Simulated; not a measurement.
# CdTe: a sublattice displacement scan

The task, for CdTe: measure how stiffly every Cd atom is held.

The COD entry's cell or inner coordinates are ideal or old and differ from later refinements, so a difference from it is no clean test against experiment.

Computed with an electronic-structure code (DFT r2SCAN, scalar-relativistic, plane waves, PAW, unless a step's input says otherwise).

### Step 1. The structure to begin with

Symmetry: F-43m, No. 216, cubic system. Conventional cell: a = 6.410 Å, b = 6.410 Å, c = 6.410 Å, α = 90.00°, β = 90.00°, γ = 90.00°. Cd (site symmetry -43m) is surrounded by 4 Te at 2.78 Å. Te (site symmetry -43m) has 4 Cd at 2.78 Å as nearest neighbours.

As a file:

```cif
data_structure
_symmetry_space_group_name_H-M 'F-43m'
_symmetry_Int_Tables_number 216
_cell_length_a 6.4100
_cell_length_b 6.4100
_cell_length_c 6.4100
_cell_angle_alpha 90.000
_cell_angle_beta 90.000
_cell_angle_gamma 90.000
_cell_volume 263.37
loop_
_atom_site_label
_atom_site_type_symbol
_atom_site_symmetry_multiplicity
_atom_site_Wyckoff_symbol
_atom_site_fract_x
_atom_site_fract_y
_atom_site_fract_z
_atom_site_occupancy
Cd1 Cd 4 a 0.00000 0.00000 0.00000 1
Te1 Te 4 c 0.25000 0.25000 0.25000 1
```

The cell is taken as given, not relaxed at this level.

### Step 2. Zero of energy

Reference values: F = -15264.0963 eV; pressure 3.23 GPa; largest force 0.000 eV/Å; gap on the mesh 1.39 eV. It was computed beforehand with the settings of the runs below.

### Step 3. The scan: a sublattice displacement scan

Every Cd atom is moved by x along the Cartesian unit vector (0.707, 0.707, 0.000); the cell and all other atoms stay fixed. Forces below are components along that vector, summed over the moved atoms.

### Step 4. At x = -0.500 Å

Contents of input.yaml:

```yaml
crystal:
  lattice:
    - [0.0, 3.205, 3.205]
    - [3.205, 0.0, 3.205]
    - [3.205, 3.205, 0.0]
  atoms:
    - { symbol: Cd, position: [0.0, 0.0, -0.1103130704] }
    - { symbol: Te, position: [0.75, 0.75, 0.75] }
basis:
  ecutwfc: 500
kpoints:
  mp_grid: { grid: [8, 8, 8] }
hamiltonian:
  xc: r2scan
scf:
  occupations: { method: gaussian, width: 0.05 }
output:
  forces: true
  stress: true
  eigenvalues: true
```

Launch:

```bash
> dft run input.yaml --threads 1 --pin off --max-ram 2560MiB --backend cpu --events-out ev --progress --plain --runs-dir out
```

The program printed, cut to the lines that bear on the results:

```text
Warning: RAYON_NUM_THREADS=1 ignored (pool sized by the plan → 1); use --threads N
[...]
Pseudopotentials: kind: paw
Pseudopotential: Cd, paw, valence charge 20, recommended cutoff 500 eV (meta_gga), Cd.paw
Pseudopotential: Te, paw, valence charge 16, recommended cutoff 500 eV (meta_gga), Te.paw
Functional definition: r2SCAN
[...]
Crystal: 2 atoms, lattice volume = 65.844 Å³
Basis set: ecut = 500 eV, 1687 PW (Γ), exchange–correlation on 144×144×144 points (64 copies of the dense FFT grid, shifted against one another)
Bands: 22, of which v1, the nominal top of the filled ones, is band 18 counted from 1 (17 counted from 0)
Symmetry: 2 space group operations
Space group: Cm (ITA 8), of the structure as read, at distance tolerance 4.0e-5 Å
k-points: 150 of 512 (time reversal used)
[...]
SCF iter   1: F=—  HF=-15263.340074 eV  |F-HF|=—  |Δ(HF+E_count)|=         —  Δρ=4.47e-3  dr2=7.74e-3  dr2_τ=1.33e-2  ethr=1.77e-3  ⟨swp⟩=6.1  Hψ=16460  notcnv=0
[...]
SCF iter   6: F=-15263.350045 eV  HF=-15263.350045 eV  |F-HF|=2.06e-9  |Δ(HF+E_count)|=   1.35e-7  Δρ=6.53e-6  dr2=1.11e-8  dr2_τ=1.47e-9  ethr=2.78e-10  ⟨swp⟩=7.0  Hψ=14949  notcnv=0
[...]
SCF converged after 6 iterations
Free energy (F): -15263.350045 eV
[...]
E sigma→0 (E₀):  -15263.350045 eV
Fermi energy:    8.507869 eV
[...]
--- Forces (eV/Å), atoms counted from 1 ---
  atom   1  Cd     2.38309014     2.38309014     2.46531180
  atom   2  Te    -2.38309915    -2.38309915    -2.46533678
[...]
--- Stress (GPa, compression-positive) ---
        6.596878       5.273134       8.536738
        5.273134       6.596878       8.536738
        8.536737       8.536737      10.782581
  P = ⅓ Tr σ = 7.9921 GPa (79.921 kbar)
--- Band table (eV; the first three rows and the last of 150) ---
  k-point 0: bands = ["-97.6328", "-57.8491", "-57.7597", "-57.7535", "-29.2560", "-29.2152", "-29.1635", "-29.0976", "-29.0976", "-4.3882", "-1.4324", "-1.3876", "-1.1216", "-0.9491", "-0.9457", "7.1287", "7.7532", "7.8419", "9.1739", "12.5559", "12.9709", "13.4760"]
[...]
```

Run time: 35 s. Hardware: 1 thread of Oxide Virtual Turin-like (Zen 5), shared host; peak memory 0.75 GiB.

### Step 5. x = 0.375 Å

Edit input.yaml of step 4 so:

```diff
@@ -6,3 +6,3 @@
   atoms:
-    - { symbol: Cd, position: [0.0, 0.0, -0.1103130704] }
+    - { symbol: Cd, position: [0.0, 0.0, 0.0827348028] }
     - { symbol: Te, position: [0.75, 0.75, 0.75] }
```

Launch:

```bash
> dft run input.yaml --threads 1 --pin off --max-ram 2560MiB --backend cpu --events-out ev --progress --plain --runs-dir out
```

The program printed, cut to the lines that bear on the results:

```text
Warning: RAYON_NUM_THREADS=1 ignored (pool sized by the plan → 1); use --threads N
[...]
[... 4 set-up lines as earlier in the session ...]
[...]
Crystal: 2 atoms, lattice volume = 65.844 Å³
Basis set: ecut = 500 eV, 1687 PW (Γ), exchange–correlation on 144×144×144 points (64 copies of the dense FFT grid, shifted against one another)
Bands: 22, of which v1, the nominal top of the filled ones, is band 18 counted from 1 (17 counted from 0)
[... 2 set-up lines as earlier in the session ...]
k-points: 150 of 512 (time reversal used)
[...]
SCF iter   1: F=—  HF=-15263.691547 eV  |F-HF|=—  |Δ(HF+E_count)|=         —  Δρ=4.45e-3  dr2=7.82e-3  dr2_τ=1.19e-2  ethr=1.77e-3  ⟨swp⟩=6.1  Hψ=15910  notcnv=0
[...]
SCF iter   6: F=-15263.700397 eV  HF=-15263.700397 eV  |F-HF|=7.10e-9  |Δ(HF+E_count)|=   1.48e-7  Δρ=6.74e-6  dr2=1.03e-8  dr2_τ=1.49e-9  ethr=2.78e-10  ⟨swp⟩=7.0  Hψ=14763  notcnv=0
[...]
SCF converged after 6 iterations
Free energy (F): -15263.700397 eV
[...]
E sigma→0 (E₀):  -15263.700397 eV
Fermi energy:    8.465984 eV
[...]
--- Forces (eV/Å), atoms counted from 1 ---
  atom   1  Cd    -1.60951775    -1.60951775     1.32050527
  atom   2  Te     1.60952915     1.60952915    -1.32051851
[...]
--- Stress (GPa, compression-positive) ---
        5.144579       3.062002      -5.776523
        3.062002       5.144579      -5.776523
       -5.776523      -5.776523       7.145160
  P = ⅓ Tr σ = 5.8114 GPa (58.114 kbar)
--- Band table (eV; the first three rows and the last of 150) ---
  k-point 0: bands = ["-97.5021", "-57.6890", "-57.6400", "-57.6366", "-29.2219", "-29.1958", "-29.1542", "-29.1095", "-29.1093", "-4.2297", "-1.3076", "-1.2240", "-1.0078", "-0.8667", "-0.8475", "7.2855", "7.7801", "7.7867", "9.1452", "12.6210", "12.8015", "13.2211"]
[...]
```

Wall time 28 s (1 thread of Oxide Virtual Turin-like (Zen 5), shared host); peak memory 0.76 GiB.

### Step 6. x = -0.250 Å

Edit input.yaml of step 5 so:

```diff
@@ -6,3 +6,3 @@
   atoms:
-    - { symbol: Cd, position: [0.0, 0.0, 0.0827348028] }
+    - { symbol: Cd, position: [0.0, 0.0, -0.0551565352] }
     - { symbol: Te, position: [0.75, 0.75, 0.75] }
```

Launch:

```bash
> dft run input.yaml --threads 1 --pin off --max-ram 2560MiB --backend cpu --events-out ev --progress --plain --runs-dir out
```

The program printed, cut to the lines that bear on the results:

```text
Warning: RAYON_NUM_THREADS=1 ignored (pool sized by the plan → 1); use --threads N
[...]
[... 4 set-up lines as earlier in the session ...]
[...]
Crystal: 2 atoms, lattice volume = 65.844 Å³
Basis set: ecut = 500 eV, 1687 PW (Γ), exchange–correlation on 144×144×144 points (64 copies of the dense FFT grid, shifted against one another)
Bands: 22, of which v1, the nominal top of the filled ones, is band 18 counted from 1 (17 counted from 0)
[... 2 set-up lines as earlier in the session ...]
k-points: 150 of 512 (time reversal used)
[...]
SCF iter   1: F=—  HF=-15263.919566 eV  |F-HF|=—  |Δ(HF+E_count)|=         —  Δρ=4.46e-3  dr2=8.03e-3  dr2_τ=1.12e-2  ethr=1.77e-3  ⟨swp⟩=6.1  Hψ=15846  notcnv=0
[...]
SCF iter   6: F=-15263.927997 eV  HF=-15263.927997 eV  |F-HF|=6.64e-9  |Δ(HF+E_count)|=   1.89e-7  Δρ=6.13e-6  dr2=9.55e-9  dr2_τ=1.45e-9  ethr=2.78e-10  ⟨swp⟩=6.9  Hψ=14654  notcnv=0
[...]
SCF converged after 6 iterations
Free energy (F): -15263.927997 eV
[...]
E sigma→0 (E₀):  -15263.927997 eV
Fermi energy:    8.452653 eV
[...]
--- Forces (eV/Å), atoms counted from 1 ---
  atom   1  Cd     0.98675083     0.98675083     0.56649310
  atom   2  Te    -0.98676088    -0.98676088    -0.56650276
[...]
--- Stress (GPa, compression-positive) ---
        4.085108       1.392059       3.553567
        1.392059       4.085108       3.553567
        3.553567       3.553567       4.864366
  P = ⅓ Tr σ = 4.3449 GPa (43.449 kbar)
--- Band table (eV; the first three rows and the last of 150) ---
  k-point 0: bands = ["-97.4074", "-57.5756", "-57.5520", "-57.5516", "-29.1977", "-29.1819", "-29.1517", "-29.1251", "-29.1242", "-4.1195", "-1.1924", "-1.1089", "-0.9662", "-0.7867", "-0.7739", "7.4406", "7.7315", "7.7922", "9.1131", "12.6729", "12.7007", "13.0015"]
[...]
```

Run time: 31 s. Hardware: 1 thread of Oxide Virtual Turin-like (Zen 5), shared host; peak memory 0.75 GiB.

### Step 7. At x = 0.125 Å

Edit input.yaml of step 6 so:

```diff
@@ -6,3 +6,3 @@
   atoms:
-    - { symbol: Cd, position: [0.0, 0.0, -0.0551565352] }
+    - { symbol: Cd, position: [0.0, 0.0, 0.0275782676] }
     - { symbol: Te, position: [0.75, 0.75, 0.75] }
```

Launch:

```bash
> dft run input.yaml --threads 1 --pin off --max-ram 2560MiB --backend cpu --events-out ev --progress --plain --runs-dir out
```

The program printed, cut to the lines that bear on the results:

```text
[...]
SCF converged after 6 iterations
Free energy (F): -15264.055357 eV
[...]
E sigma→0 (E₀):  -15264.055357 eV
Fermi energy:    8.424207 eV
[...]
--- Forces (eV/Å), atoms counted from 1 ---
  atom   1  Cd    -0.46718538    -0.46718538     0.13864024
  atom   2  Te     0.46719158     0.46719158    -0.13864368
[...]
--- Stress (GPa, compression-positive) ---
        3.442747       0.352813      -1.688010
        0.352813       3.442747      -1.688010
       -1.688010      -1.688010       3.621335
  P = ⅓ Tr σ = 3.5023 GPa (35.023 kbar)
--- Band table (eV; the first three rows and the last of 150) ---
  k-point 0: bands = ["-97.3500", "-57.5074", "-57.5000", "-57.4987", "-29.1787", "-29.1701", "-29.1526", "-29.1415", "-29.1393", "-4.0554", "-1.0939", "-1.0414", "-0.9745", "-0.7312", "-0.7278", "7.5798", "7.7005", "7.7614", "9.0870", "12.6730", "12.7063", "12.8300"]
[...]
```

Wall time 37 s (1 thread of Oxide Virtual Turin-like (Zen 5), shared host); peak memory 0.75 GiB.

### Step 8. At x = 0.438 Å

Edit input.yaml of step 7 so:

```diff
@@ -6,3 +6,3 @@
   atoms:
-    - { symbol: Cd, position: [0.0, 0.0, 0.0275782676] }
+    - { symbol: Cd, position: [0.0, 0.0, 0.0965239366] }
     - { symbol: Te, position: [0.75, 0.75, 0.75] }
```

Launch:

```bash
> dft run input.yaml --threads 1 --pin off --max-ram 2560MiB --backend cpu --events-out ev --progress --plain --runs-dir out
```

The program printed, cut to the lines that bear on the results:

```text
[...]
SCF converged after 6 iterations
Free energy (F): -15263.542295 eV
[...]
E sigma→0 (E₀):  -15263.542295 eV
Fermi energy:    8.485050 eV
[...]
--- Forces (eV/Å), atoms counted from 1 ---
  atom   1  Cd    -1.97466963    -1.97466963     1.83886235
  atom   2  Te     1.97468076     1.97468076    -1.83887701
[...]
--- Stress (GPa, compression-positive) ---
        5.823966       4.106820      -7.078487
        4.106820       5.823966      -7.078487
       -7.078487      -7.078487       8.769153
  P = ⅓ Tr σ = 6.8057 GPa (68.057 kbar)
--- Band table (eV; the first three rows and the last of 150) ---
  k-point 0: bands = ["-97.5630", "-57.7631", "-57.6960", "-57.6911", "-29.2373", "-29.2045", "-29.1577", "-29.1029", "-29.1028", "-4.3028", "-1.3691", "-1.2997", "-1.0551", "-0.9083", "-0.8936", "7.2064", "7.7729", "7.8097", "9.1604", "12.5897", "12.8781", "13.3450"]
[...]
```

It took 28 s on 1 thread of Oxide Virtual Turin-like (Zen 5), shared host; peak memory 0.75 GiB.

### Step 9. At x = 0.312 Å

Edit input.yaml of step 8 so:

```diff
@@ -6,3 +6,3 @@
   atoms:
-    - { symbol: Cd, position: [0.0, 0.0, 0.0965239366] }
+    - { symbol: Cd, position: [0.0, 0.0, 0.068945669] }
     - { symbol: Te, position: [0.75, 0.75, 0.75] }
```

Launch:

```bash
> dft run input.yaml --threads 1 --pin off --max-ram 2560MiB --backend cpu --events-out ev --progress --plain --runs-dir out
```

The program printed, cut to the lines that bear on the results:

```text
[...]
SCF converged after 6 iterations
Free energy (F): -15263.827936 eV
[...]
E sigma→0 (E₀):  -15263.827936 eV
Fermi energy:    8.461298 eV
[...]
--- Forces (eV/Å), atoms counted from 1 ---
  atom   1  Cd    -1.28215941    -1.28215941     0.89937296
  atom   2  Te     1.28217044     1.28217044    -0.89938488
[...]
--- Stress (GPa, compression-positive) ---
        4.563784       2.153010      -4.609042
        2.153010       4.563784      -4.609042
       -4.609042      -4.609042       5.858228
  P = ⅓ Tr σ = 4.9953 GPa (49.953 kbar)
--- Band table (eV; the first three rows and the last of 150) ---
  k-point 0: bands = ["-97.4501", "-57.6266", "-57.5918", "-57.5900", "-29.2089", "-29.1884", "-29.1524", "-29.1170", "-29.1165", "-4.1687", "-1.2484", "-1.1604", "-0.9793", "-0.8251", "-0.8075", "7.3642", "7.7539", "7.7936", "9.1290", "12.6490", "12.7421", "13.1060"]
[...]
```

Wall time 26 s (1 thread of Oxide Virtual Turin-like (Zen 5), shared host); peak memory 0.75 GiB.

### Step 10. x = 0.188 Å

Edit input.yaml of step 9 so:

```diff
@@ -6,3 +6,3 @@
   atoms:
-    - { symbol: Cd, position: [0.0, 0.0, 0.068945669] }
+    - { symbol: Cd, position: [0.0, 0.0, 0.0413674014] }
     - { symbol: Te, position: [0.75, 0.75, 0.75] }
```

Launch:

```bash
> dft run input.yaml --threads 1 --pin off --max-ram 2560MiB --backend cpu --events-out ev --progress --plain --runs-dir out
```

The program printed, cut to the lines that bear on the results:

```text
[...]
SCF converged after 6 iterations
Free energy (F): -15264.003134 eV
[...]
E sigma→0 (E₀):  -15264.003134 eV
Fermi energy:    8.440187 eV
[...]
--- Forces (eV/Å), atoms counted from 1 ---
  atom   1  Cd    -0.71719112    -0.71719112     0.31472003
  atom   2  Te     0.71719933     0.71719933    -0.31472656
[...]
--- Stress (GPa, compression-positive) ---
        3.710919       0.789300      -2.587418
        0.789300       3.710919      -2.587418
       -2.587418      -2.587418       4.127901
  P = ⅓ Tr σ = 3.8499 GPa (38.499 kbar)
--- Band table (eV; the first three rows and the last of 150) ---
  k-point 0: bands = ["-97.3739", "-57.5359", "-57.5215", "-57.5208", "-29.1878", "-29.1759", "-29.1518", "-29.1335", "-29.1319", "-4.0819", "-1.1406", "-1.0693", "-0.9652", "-0.7548", "-0.7472", "7.5131", "7.7136", "7.7817", "9.0986", "12.6777", "12.6921", "12.9090"]
[...]
```

Wall time 31 s (1 thread of Oxide Virtual Turin-like (Zen 5), shared host); peak memory 0.74 GiB.

### Step 11. At x = 0.062 Å

Edit input.yaml of step 10 so:

```diff
@@ -6,3 +6,3 @@
   atoms:
-    - { symbol: Cd, position: [0.0, 0.0, 0.0413674014] }
+    - { symbol: Cd, position: [0.0, 0.0, 0.0137891338] }
     - { symbol: Te, position: [0.75, 0.75, 0.75] }
```

Launch:

```bash
> dft run input.yaml --threads 1 --pin off --max-ram 2560MiB --backend cpu --events-out ev --progress --plain --runs-dir out
```

The program printed, cut to the lines that bear on the results:

```text
Warning: RAYON_NUM_THREADS=1 ignored (pool sized by the plan → 1); use --threads N
[...]
[... 4 set-up lines as earlier in the session ...]
[...]
Crystal: 2 atoms, lattice volume = 65.844 Å³
Basis set: ecut = 500 eV, 1687 PW (Γ), exchange–correlation on 144×144×144 points (64 copies of the dense FFT grid, shifted against one another)
Bands: 22, of which v1, the nominal top of the filled ones, is band 18 counted from 1 (17 counted from 0)
[... 2 set-up lines as earlier in the session ...]
k-points: 150 of 512 (time reversal used)
[...]
SCF iter   1: F=—  HF=-15264.078005 eV  |F-HF|=—  |Δ(HF+E_count)|=         —  Δρ=4.51e-3  dr2=8.44e-3  dr2_τ=1.09e-2  ethr=1.77e-3  ⟨swp⟩=6.1  Hψ=15754  notcnv=0
[...]
SCF iter   6: F=-15264.086110 eV  HF=-15264.086110 eV  |F-HF|=6.82e-9  |Δ(HF+E_count)|=   2.17e-7  Δρ=5.25e-6  dr2=7.18e-9  dr2_τ=1.29e-9  ethr=2.78e-10  ⟨swp⟩=6.9  Hψ=14875  notcnv=0
[...]
SCF converged after 6 iterations
Free energy (F): -15264.086110 eV
[...]
E sigma→0 (E₀):  -15264.086110 eV
Fermi energy:    8.405119 eV
[...]
--- Forces (eV/Å), atoms counted from 1 ---
  atom   1  Cd    -0.23029906    -0.23029906     0.03447599
  atom   2  Te     0.23030202     0.23030202    -0.03447722
[...]
--- Stress (GPa, compression-positive) ---
        3.281522       0.088509      -0.832947
        0.088509       3.281522      -0.832947
       -0.832947      -0.832947       3.325162
  P = ⅓ Tr σ = 3.2961 GPa (32.961 kbar)
--- Band table (eV; the first three rows and the last of 150) ---
  k-point 0: bands = ["-97.3356", "-57.4898", "-57.4871", "-57.4858", "-29.1701", "-29.1648", "-29.1554", "-29.1475", "-29.1458", "-4.0396", "-1.0532", "-1.0248", "-0.9928", "-0.7168", "-0.7159", "7.6392", "7.6925", "7.7307", "9.0795", "12.6866", "12.7149", "12.7659"]
[...]
```

Run time: 36 s. Hardware: 1 thread of Oxide Virtual Turin-like (Zen 5), shared host; peak memory 0.75 GiB.

### Step 12. The scan collected

All points in order; energies are free energies above the reference cell:

```csv
x (Å),ΔE (meV/cell),force on the moved atoms (eV/Å),pressure (GPa),gap on the mesh (eV)
-0.500,746.2,3.370,8.0,1.33
-0.250,168.3,1.396,4.3,1.32
0.000,0.0,0.000,3.2,1.39
0.062,10.2,-0.326,3.3,1.35
0.125,40.9,-0.661,3.5,1.33
0.188,93.1,-1.014,3.8,1.32
0.312,268.3,-1.813,5.0,1.34
0.375,395.9,-2.276,5.8,1.36
0.438,554.0,-2.793,6.8,1.35
```

Not run, since symmetry makes them alike: 0.500 repeats -0.500, -0.375 repeats 0.375, 0.250 repeats -0.250, -0.125 repeats 0.125. Energy, pressure and gap are the same there.

### Step 13. Summary of results

```
                                                        quantity       value
force constant along x, from the points at -0.250, 0 and 0.062 Å  5.29 eV/Å²
```

What this shows: The restoring force grows by 5.29 eV/Å per Å near the site. The step of 0.25 Å is wide, so anharmonic terms mix in. The undisturbed cell stays the lowest of the sampled points. The gap on the mesh stays between 1.32 and 1.39 eV. Spin-orbit coupling is left out, which matters for the bands of Te.
